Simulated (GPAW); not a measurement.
# EuS (Fm-3m) in GPAW: convergence with convergence criteria

Aim: find how far convergence criteria must go before the results for EuS settle, at LDA. This setting moves, with any that are tied to it; all else stays.

Program: GPAW 26.7.0. These are calculated values, not measurements. Logs are shortened: lines on timing, memory, paths and dates and some standing lists are left out, and cuts for length are marked. The log counts tension as positive stress, the text compression.

### 1 Starting point

It takes space group Fm-3m (No. 225, cubic). The conventional cell has a = 5.957 Å, b = 5.957 Å, c = 5.957 Å, α = 90.00°, β = 90.00°, γ = 90.00°. Eu (site symmetry m-3m) has 6 S at 2.98 Å as nearest neighbours. S (site symmetry m-3m) is surrounded by 6 Eu at 2.98 Å.

### 2 With convergence criteria density=0.001 energy=0.01 eigenstates=0.0001

The input, run.py:

```python
from ase.dft.bandgap import bandgap
from ase.io import read, write
from ase.units import GPa
from gpaw import GPAW, PW

atoms = read('POSCAR')
atoms.set_initial_magnetic_moments([7.0, 0.0])

calc = GPAW(mode=PW(800),
            xc='LDA',
            kpts={'size': (6, 6, 6), 'gamma': True},
            occupations={'name': 'fermi-dirac', 'width': 0.05},
            nbands=25,
            convergence={'density': 0.001, 'energy': 0.01, 'eigenstates': 0.0001},
            maxiter=100,
            txt='gpaw.txt')
atoms.calc = calc
energy = atoms.get_potential_energy()
forces = atoms.get_forces()
stress = atoms.get_stress()
calc.write('gs.gpw')
write('result.traj', atoms)
print(f'Energy: {energy:.6f} eV')
print('Forces (eV/A):')
print(forces.round(4))
print('Stress (GPa):', (stress / GPa).round(3))
print('Moments:', calc.get_magnetic_moments().round(3))
print('Fermi level:', round(calc.get_fermi_level(), 4), 'eV')
print(f'Gap: {bandgap(calc)[0]:.4f} eV, direct: {bandgap(calc, direct=True)[0]:.4f} eV')
```

The input, POSCAR:

```
EuS
1.0
    0.0000000000      2.9785000000      2.9785000000
    2.9785000000      0.0000000000      2.9785000000
    2.9785000000      2.9785000000      0.0000000000
Eu S
1 1
Direct
    0.0000000000      0.0000000000      0.0000000000
    0.5000000000      0.5000000000      0.5000000000
```

Potentials or basis: the program's PAW data sets (release 1.2.1) made for this functional, pw.

Run with:

```bash
$ OMP_NUM_THREADS=1 python run.py
```

gpaw.txt:

```text
__  _  _
 | _ |_)|_||  |
 |__||  | ||/\| - 26.7.0

Input parameters:
  mode=PW(ecut=800.0),
  convergence={'density': 0.001, 'energy': 0.01, 'eigenstates': 0.0001},
  kpts=MonkhorstPack(size=(6, 6, 6), gamma=True),
  maxiter=100,
  nbands=25,
  occupations=Occupations(name='fermi-dirac', width=0.05),
  xc=XC(name='LDA')

Diagonalizing LCAO Hamiltonian
Converting LCAO to pw mode

                S

       Eu

Atoms  # Å, Bohr magnetons
|   | symbol |        x |        y |        z |    initial magnetic moments |
|---|--------|----------|----------|----------|-----------------------------|
| 0 |     Eu | 0.000000 | 0.000000 | 0.000000 | ( 0.0000,  0.0000,  7.0000) |
| 1 |      S | 2.978500 | 2.978500 | 2.978500 | ( 0.0000,  0.0000,  0.0000) |

Unit cell  # Å
| periodic |        x |        y |        z |  lengths |    angles |
|----------|----------|----------|----------|----------|-----------|
|      yes | 0.000000 | 2.978500 | 2.978500 | 4.212235 | 60.000000 |
|      yes | 2.978500 | 0.000000 | 2.978500 | 4.212235 | 60.000000 |
|      yes | 2.978500 | 2.978500 | 0.000000 | 4.212235 | 60.000000 |

Number of symmetries: 48
Symmetry operations  # r_c * U_cc + t_c -> r_c
|    | kind |            matrix            |
|----|------|------------------------------|
|  0 |  σ   |  1, 0, 0,  1, 0,-1,  1,-1, 0 |
|  1 |  C2  |  1, 0, 0,  1,-1, 0,  1, 0,-1 |
|  2 |  E   |  1, 0, 0,  0, 1, 0,  0, 0, 1 |
|  3 |  σ   |  1, 0, 0,  0, 0, 1,  0, 1, 0 |
|  4 |  C4  |  1, 0,-1,  1, 0, 0,  1,-1, 0 |
|  5 |  S6  |  1, 0,-1,  1,-1, 0,  1, 0, 0 |
|  6 |  σ   |  1, 0,-1,  0, 1,-1,  0, 0,-1 |
|  7 |  C3  |  1, 0,-1,  0, 0,-1,  0, 1,-1 |
|  8 |  S6  |  1,-1, 0,  1, 0, 0,  1, 0,-1 |
|  9 |  C4  |  1,-1, 0,  1, 0,-1,  1, 0, 0 |
| 10 |  C3  |  1,-1, 0,  0,-1, 1,  0,-1, 0 |
| 11 |  σ   |  1,-1, 0,  0,-1, 0,  0,-1, 1 |
| 12 |  σ   |  0, 1, 0,  1, 0, 0,  0, 0, 1 |
| 13 |  C4  |  0, 1, 0,  0, 1,-1, -1, 1, 0 |
| 14 |  C3  |  0, 1, 0,  0, 0, 1,  1, 0, 0 |
| 15 |  S6  |  0, 1, 0, -1, 1, 0,  0, 1,-1 |
| 16 |  C2  |  0, 1,-1,  1, 0,-1,  0, 0,-1 |
| 17 |  σ   |  0, 1,-1,  0, 1, 0, -1, 1, 0 |
| 18 |  S4  |  0, 1,-1,  0, 0,-1,  1, 0,-1 |
| 19 |  C4  |  0, 1,-1, -1, 1, 0,  0, 1, 0 |
| 20 |  C3  |  0, 0, 1,  1, 0, 0,  0, 1, 0 |
| 21 |  σ   |  0, 0, 1,  0, 1, 0,  1, 0, 0 |
| 22 |  S6  |  0, 0, 1,  0,-1, 1, -1, 0, 1 |
| 23 |  C4  |  0, 0, 1, -1, 0, 1,  0,-1, 1 |
| 24 |  S4  |  0, 0,-1,  1, 0,-1,  0, 1,-1 |
| 25 |  C3  |  0, 0,-1,  0, 1,-1,  1, 0,-1 |
| 26 |  C2  |  0, 0,-1,  0,-1, 0, -1, 0, 0 |
| 27 |  S6  |  0, 0,-1, -1, 0, 0,  0,-1, 0 |
| 28 |  S4  |  0,-1, 1,  1,-1, 0,  0,-1, 0 |
| 29 |  C4  |  0,-1, 1,  0, 0, 1, -1, 0, 1 |
| 30 |  C2  |  0,-1, 1,  0,-1, 0,  1,-1, 0 |
| 31 |  σ   |  0,-1, 1, -1, 0, 1,  0, 0, 1 |
| 32 |  C3  |  0,-1, 0,  1,-1, 0,  0,-1, 1 |
| 33 |  S6  |  0,-1, 0,  0, 0,-1, -1, 0, 0 |
| 34 |  S4  |  0,-1, 0,  0,-1, 1,  1,-1, 0 |
| 35 |  C2  |  0,-1, 0, -1, 0, 0,  0, 0,-1 |
| 36 |  C2  | -1, 1, 0,  0, 1, 0,  0, 1,-1 |
| 37 |  S6  | -1, 1, 0,  0, 1,-1,  0, 1, 0 |
| 38 |  S4  | -1, 1, 0, -1, 0, 1, -1, 0, 0 |
| 39 |  C3  | -1, 1, 0, -1, 0, 0, -1, 0, 1 |
| 40 |  S6  | -1, 0, 1,  0, 0, 1,  0,-1, 1 |
| 41 |  C2  | -1, 0, 1,  0,-1, 1,  0, 0, 1 |
| 42 |  C3  | -1, 0, 1, -1, 1, 0, -1, 0, 0 |
| 43 |  S4  | -1, 0, 1, -1, 0, 0, -1, 1, 0 |
| 44 |  C2  | -1, 0, 0,  0, 0,-1,  0,-1, 0 |
| 45 |  i   | -1, 0, 0,  0,-1, 0,  0, 0,-1 |
[... 82 lines left out ...]
    charge:  0.0  # [|e|]
    compensation charges:
      type: gauss
      rc: 0.24  # [Å]
      lmax: 2
    cutoffs:
      filter: 1.77  # [Å]
      core: 1.66  # [Å]
    projectors
    | kind |    occ | energy [eV] | rcut [Å] |
    |------|--------|-------------|----------|
    |   3s |  2.000 |     -17.278 |    0.974 |
    |   3p |  4.000 |      -7.106 |    0.979 |
    |    s |        |       9.933 |    0.974 |
    |    p |        |      20.105 |    0.979 |
    |    d |        |       0.000 |    0.900 |

    Using partial waves for S as LCAO basis

Reference energy: -305704.514845  # eV

eigensolver:
  PPCG
  Converge bands: occupied
  niter=2

density mixing:
  MSR1-Mixer
  Pratt-step length: 0.05
  Maximum mixing coefficient: 0.75
  Old densities: 10
  SVD Regularization: 0.005
  Good broyden scale: 1.0
  Trust region scale: 1.0
  Backstep threshold: 4.0
  History deletion threshold: 6.0
  Fourier metric: weight=20.0, sigma=0.015

occupation numbers:
  Fermi-Dirac:
    width: 0.0500  # eV

poisson solver:
  ecut: 6400.0  # eV

xc functional:
  name: None

convergence criteria:
- Maximum integral of absolute [dens]ity change: 0.001 electrons / valence electron
- Maximum [total energy] change in last 3 cyles: 0.01 eV / valence electron
- Maximum integral of absolute [eigenst]ate change: 0.0001 eV^2 / valence electron
maximum number of iterations: 100

SCF iterations
|iter     | |      energy | eigst |  dens |  magmom |
|---------|-|-------------|-------|-------|---------|
|iter:   1| |  -20.225271 | -0.47 |       |  +7.0093|
|iter:   2| |  -19.411632 | -1.58 | -0.83 |  +6.9628|
|iter:   3| |  -19.267434 | -2.34 | -1.16 |  +6.9478|
|iter:   4| |  -19.175926 | -1.85 | -1.31 |  +6.9402|
|iter:   5| |  -19.161722c| -3.66 | -1.44 |  +6.9360|
|iter:   6| |  -19.143686c| -2.92 | -1.55 |  +6.9308|
|iter:   7| |  -19.146554c| -3.27 | -1.97 |  +6.9468|
|iter:   8| |  -19.143225c| -3.79 | -2.04 |  +6.9566|
|iter:   9| |  -19.143239c| -4.21c| -2.47 |  +6.9611|
|iter:  10| |  -19.143289c| -4.85c| -3.28c|  +6.9611|

Converged in 10 steps
Energy contributions relative to reference atoms: (reference = -305704.514845)

Energy contributions:
  Kinetic:           9.646530
  Coulomb:          -9.927174
  Zero:              0.238310
  External:          0.000000
  Xc:              -19.094730
  Entropy:          -0.012447
  Spinorbit:         0.000000
  ----------------------------
  Free energy:     -19.149512
  Extrapolated:    -19.143289

dipole moment: (-32.923586, -32.923586, -32.923586)  # |e|*Ang

Total magnetic moment: (0.000000, 0.000000, 6.961070)

Local magnetic moments
|        x |        y |         z |
|----------|----------|-----------|
| 0.000000 | 0.000000 |  6.611091 |  # Eu   0
| 0.000000 | 0.000000 | -0.047676 |  # S    1

Fermi level: 7.680
Eigenvalues  # (at kpt = [0.000, 0.000, 0.000])
| band index |      eig [eV] | occ [0-1] |      eig [eV] | occ [0-1] |
|------------|---------------|-----------|---------------|-----------|
|          0 |       -33.669 |     1.000 |       -30.761 |     1.000 |
|        ... |               |           |               |           |
|          2 |       -12.385 |     1.000 |       -10.181 |     1.000 |
|          3 |       -12.385 |     1.000 |       -10.181 |     1.000 |
|          4 |        -5.670 |     1.000 |        -5.637 |     1.000 |
|          5 |         5.005 |     1.000 |         5.199 |     1.000 |
|          6 |         5.005 |     1.000 |         5.199 |     1.000 |
|          7 |         5.005 |     1.000 |         5.199 |     1.000 |
[... 8 lines left out ...]
|         16 |         8.754 |     0.000 |        11.948 |     0.000 |
|         17 |         8.754 |     0.000 |        11.948 |     0.000 |
|        ... |               |           |               |           |
|         24 |        20.311 |     0.000 |        21.043 |     0.000 |

No gap
No difference between direct/indirect transitions

Forces  # eV/Ang
|        x |        y |        z |
|----------|----------|----------|
| -0.00000 | -0.00000 | -0.00000 |  # Eu   0
| -0.00000 | -0.00000 | -0.00000 |  # S    1

Stress tensor  # eV/Ang^3
|        x |        y |        z |
|----------|----------|----------|
| 0.045901 | 0.000000 | 0.000000 |
| 0.000000 | 0.045901 | 0.000000 |
| 0.000000 | 0.000000 | 0.045901 |

# Writing to gs.gpw (mode='')
```

stdout:

```text
Energy: -19.143289 eV
Forces (eV/A):
[[-0. -0. -0.]
 [-0. -0. -0.]]
Stress (GPa): [7.354 7.354 7.354 0.    0.    0.   ]
Moments: [ 6.611 -0.048]
Fermi level: 7.6798 eV
Gap: 0.0000 eV, direct: 0.0000 eV
```

Wall time 49 s (1 thread of Arm Neoverse V1, shared host); peak memory 0.23 GiB.

What came out:

```
Free energy            : -19.1495 eV
Pressure               : -7.4 GPa
Band gap on the k mesh : none (metal or under the smearing width)
Net moment             : 6.96 μB per cell
Site moments           : Eu +6.61; S -0.05 μB
```

### 3 With convergence criteria default

run.py: that of step 2 with these lines changed.

```diff
@@ -13,3 +13,2 @@
             nbands=25,
-            convergence={'density': 0.001, 'energy': 0.01, 'eigenstates': 0.0001},
             maxiter=100,
```

POSCAR is that of step 2.

Potentials or basis: the program's PAW data sets (release 1.2.1) made for this functional, pw.

Run with:

```bash
$ OMP_NUM_THREADS=1 python run.py
```

Run time: 63 s. Hardware: 1 thread of Arm Neoverse V1, shared host; peak memory 0.23 GiB.

The run converged. Its results:

* Free energy: -19.1495 eV
* Pressure: -7.3 GPa
* Band gap on the k mesh: none (metal or under the smearing width)
* Net moment: 6.96 μB per cell
* Site moments: Eu +6.61; S -0.05 μB

### 4 With convergence criteria density=1e-05 energy=1e-05

run.py: that of step 3 with these lines changed.

```diff
@@ -13,2 +13,3 @@
             nbands=25,
+            convergence={'density': 1e-05, 'energy': 1e-05},
             maxiter=100,
```

POSCAR is that of step 3.

Run with:

```bash
$ OMP_NUM_THREADS=1 python run.py
```

Run time: 65 s. Hardware: 1 thread of Arm Neoverse V1, shared host; peak memory 0.24 GiB.

Results (log left out):

```yaml
Free_energy: -19.1495 eV
Pressure: -7.3 GPa
Band_gap_on_the_k_mesh: none (metal or under the smearing width)
Net_moment: 6.96 μB per cell
Site_moments: Eu +6.61; S -0.05 μB
```

### 5 With convergence criteria density=1e-05 forces=0.0001

run.py: that of step 4 with these lines changed.

```diff
@@ -13,3 +13,3 @@
             nbands=25,
-            convergence={'density': 1e-05, 'energy': 1e-05},
+            convergence={'density': 1e-05, 'forces': 0.0001},
             maxiter=100,
```

POSCAR is that of step 4.

Run with:

```bash
$ OMP_NUM_THREADS=1 python run.py
```

Wall time 69 s (1 thread of Arm Neoverse V1, shared host); peak memory 0.23 GiB.

The run converged. Its results:

| Property | Result |
| --- | --- |
| Free energy | -19.1495 eV |
| Pressure | -7.3 GPa |
| Band gap on the k mesh | none (metal or under the smearing width) |
| Net moment | 6.96 μB per cell |
| Site moments | Eu +6.61; S -0.05 μB |

### 6 With convergence criteria density=1e-06 energy=1e-06 eigenstates=1e-10

run.py: that of step 5 with these lines changed.

```diff
@@ -13,3 +13,3 @@
             nbands=25,
-            convergence={'density': 1e-05, 'forces': 0.0001},
+            convergence={'density': 1e-06, 'energy': 1e-06, 'eigenstates': 1e-10},
             maxiter=100,
```

POSCAR is that of step 5.

Potentials or basis: the program's PAW data sets (release 1.2.1) made for this functional, pw.

Run with:

```bash
$ OMP_NUM_THREADS=1 python run.py
```

Run time: 73 s. Hardware: 1 thread of Arm Neoverse V1, shared host; peak memory 0.23 GiB.

The run converged. Its results:

```
Free energy            : -19.1495 eV
Pressure               : -7.3 GPa
Band gap on the k mesh : none (metal or under the smearing width)
Net moment             : 6.96 μB per cell
Site moments           : Eu +6.61; S -0.05 μB
```

### 7 Result

| convergence criteria | energy less the tightest run, at zero smearing (meV/atom) | SCF cycles | CPU time (s) | peak memory (GiB) |
| --- | --- | --- | --- | --- |
| density=0.001 energy=0.01 eigenstates=0.0001 | 0.00 | 10 | 49 | 0.23 |
| default | 0.00 | 13 | 63 | 0.23 |
| density=1e-05 energy=1e-05 | 0.00 | 14 | 65 | 0.24 |
| density=1e-05 forces=0.0001 | 0.00 | 15 | 69 | 0.23 |
| density=1e-06 energy=1e-06 eigenstates=1e-10 | 0.00 | 15 | 73 | 0.23 |

Against the tightest run, the energy stays within 1 meV/atom from density=0.001 energy=0.01 eigenstates=0.0001 on. The tightest run that finished is the yardstick and may itself not be fully converged.

Caveats: one-centre terms of the f shell are cut off; spin-orbit coupling is left out, which moves the levels of the heavy elements; a cell with one magnetic atom can't hold antiferromagnetic order, which such compounds often take; without U or exact exchange the f levels are misplaced, which can close gaps and shift moments and volumes.
